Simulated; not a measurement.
## CaF2 with a Ca vacancy: do the settings matter for the field gradients?

Cell: a supercell of CaF2 (space group Pnma) built from a computed structure from the Materials Project (it need not be an observed phase), with all atoms left at the host's positions.

Space group Cm (No. 8); a = 18.3346, b = 7.1272, c = 11.8582 Å, β = 130.30°.

| site | Wyckoff | site symmetry | x | y | z |
| --- | --- | --- | --- | --- | --- |
| Ca1 | 2a | m | 0.3191 | 0.5000 | 0.0686 |
| Ca2 | 2a | m | 0.3191 | 0.5000 | 0.5686 |
| Ca3 | 2a | m | 0.3191 | 0.0000 | 0.0686 |
| Ca4 | 4b | 1 | 0.4309 | 0.2500 | 0.4314 |
| Ca5 | 4b | 1 | 0.9309 | 0.2500 | 0.9314 |
| Ca8 | 2a | m | 0.6809 | 0.5000 | 0.6805 |
| Ca9 | 2a | m | 0.6809 | 0.0000 | 0.1805 |
| Ca10 | 2a | m | 0.6809 | 0.0000 | 0.6805 |
| Ca11 | 2a | m | 0.1809 | 0.0000 | 0.1805 |
| Ca12 | 4b | 1 | 0.5691 | 0.2500 | 0.3195 |
| Ca13 | 4b | 1 | 0.5691 | 0.7500 | 0.8195 |
| F16 | 2a | m | 0.4579 | 0.5000 | 0.3222 |
| F17 | 2a | m | 0.9579 | 0.5000 | 0.8222 |
| F18 | 2a | m | 0.4579 | 0.0000 | 0.3222 |
| F19 | 2a | m | 0.4579 | 0.5000 | 0.8222 |
| F20 | 4b | 1 | 0.7921 | 0.2500 | 0.6778 |
| F21 | 4b | 1 | 0.2921 | 0.2500 | 0.1778 |
| F24 | 2a | m | 0.5421 | 0.5000 | 0.6564 |
| F25 | 2a | m | 0.5421 | 0.0000 | 0.1564 |
| F26 | 2a | m | 0.0421 | 0.5000 | 0.6564 |
| F27 | 2a | m | 0.5421 | 0.5000 | 0.1564 |
| F28 | 4b | 1 | 0.7079 | 0.2500 | 0.3436 |
| F29 | 4b | 1 | 0.7079 | 0.7500 | 0.8436 |
| F32 | 4b | 1 | 0.5882 | 0.2500 | 0.5350 |
| F33 | 4b | 1 | 0.0882 | 0.2500 | 0.0350 |
| F36 | 2a | m | 0.6618 | 0.5000 | 0.4650 |
| F37 | 2a | m | 0.1618 | 0.5000 | 0.9650 |
| F38 | 2a | m | 0.6618 | 0.0000 | 0.4650 |
| F39 | 2a | m | 0.6618 | 0.5000 | 0.9650 |
| F40 | 4b | 1 | 0.4118 | 0.2500 | 0.1085 |
| F41 | 4b | 1 | 0.9118 | 0.2500 | 0.6085 |
| F44 | 2a | m | 0.8382 | 0.5000 | 0.8915 |
| F45 | 2a | m | 0.3382 | 0.5000 | 0.3915 |
| F46 | 2a | m | 0.8382 | 0.0000 | 0.8915 |
| F47 | 2a | m | 0.8382 | 0.5000 | 0.3915 |

One atom of each set is listed; the run and its k-mesh use a cell of 47 atoms with edges of 9.84, 9.84, 9.84 Å.

Reference run. Method: Kohn–Sham DFT, PBE, plane waves and PAW, scalar-relativistic, 420 eV cutoff, Γ-centred 3×3×3 k-points, Fermi–Dirac smearing 0.01 eV, cell charge -2.

Task: The input is changed as follows: `hamiltonian.xc`: pbe → pbesol. What happens to V_zz (10²¹ V/m²) and η?

Result: 

```csv
site,V_zz reference,η reference,V_zz changed,η changed
Ca2,2.57,0.02,2.53,0.01
Ca8,-1.24,0.10,-1.20,0.13
Ca11,-2.45,0.61,-2.40,0.61
Ca12,-1.95,0.80,-1.90,0.80
Ca13,-2.23,0.57,-2.20,0.56
F17,-4.73,0.00,-4.79,0.00
F20,1.85,0.98,1.89,0.99
F28,-1.90,0.71,-1.95,0.71
F36,-2.10,0.80,-2.15,0.79
F41,-3.15,0.39,-3.19,0.38
F45,1.86,0.31,1.86,0.32
F47,-2.90,0.77,-2.94,0.75
```

The largest change of V_zz is on F17, from -4.73 to -4.79. In per cent, |V_zz| changes by -3 to -2 on Ca, 0 to +2 on F (all sites that start above 0.5). The table leaves out 23 of the 35 sites, with |V_zz| up to 2.39; their tensors move by 0.05 at most along any direction. The statements above cover all sites. Its pressure is -5 GPa, against 0 GPa in the reference run. SCF iterations: 9 and 10.

On the reference run: The defect repeats with the cell of 47 atoms, so it feels its images: sites between two images don't show the values beside a lone defect, and zeros or small values of η there can come from the images' arrangement. Ca and F carry a gradient in the pure host already, so the values there aren't the defect's effect alone. A uniform background compensates the cell's charge. The neighbours have not yet relaxed around the defect (largest force 1.7 eV/Å), so a real crystal will differ.

Timing: two timed runs behind this (inputs of 47 atoms) needed 1.7 min of wall time each, on 4 threads of Arm Neoverse V1. Launch command: `dft run input.yaml --threads 4 --pin off --max-ram 8192MiB --backend cpu --events-out ev --progress --plain --runs-dir out`. The machines were shared with other jobs. The program was a development build.
